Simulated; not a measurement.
Space group Fd-3m:1 (No. 227). a = 7.654 Å, b = 7.654 Å, c = 7.654 Å, α = 90.00°, β = 90.00°, γ = 90.00°
```
atom site symmetry x y z
  Zr    8b      -43m  0.0000  0.0000  0.5000
   W   16c      .-3m  0.1250  0.1250  0.1250
```

Equation of state of this ZrW$_{2}$ structure (not necessarily the ground state), with shape and atoms relaxed at each volume where symmetry leaves them free. It has no gap at any of these volumes. All numbers below come from DFT PBE, scalar-relativistic, plane waves, PAW.

Plane waves to 420 eV, a k mesh through Γ of 8×8×8 on the computed 6-atom cell and Gaussian smearing (0.10 eV); no spin polarisation.

```
V (Å³/atom) E − E(largest V) (meV/atom) P (GPa)
     16.442                       113.01    34.77
     17.002                        10.66    24.06
     17.563                       -56.98    14.82
     18.123                       -94.57     6.87
     18.684                      -106.27     0.00
     19.244                       -95.62    -5.94
     19.805                       -65.61   -11.07
     20.552                         0.00   -16.80
```

**Question.** Fit a third-order Birch–Murnaghan equation to E(V).

**Answer.** V0 = 18.68 Å³/atom, B0 = 213 GPa, B0' = 3.8.

Spin-orbit coupling is left out, which matters for the bands of heavy elements.

Cost: 8 runs of about 1.9 core-minutes in all, on Arm Neoverse V1 (shared hosts).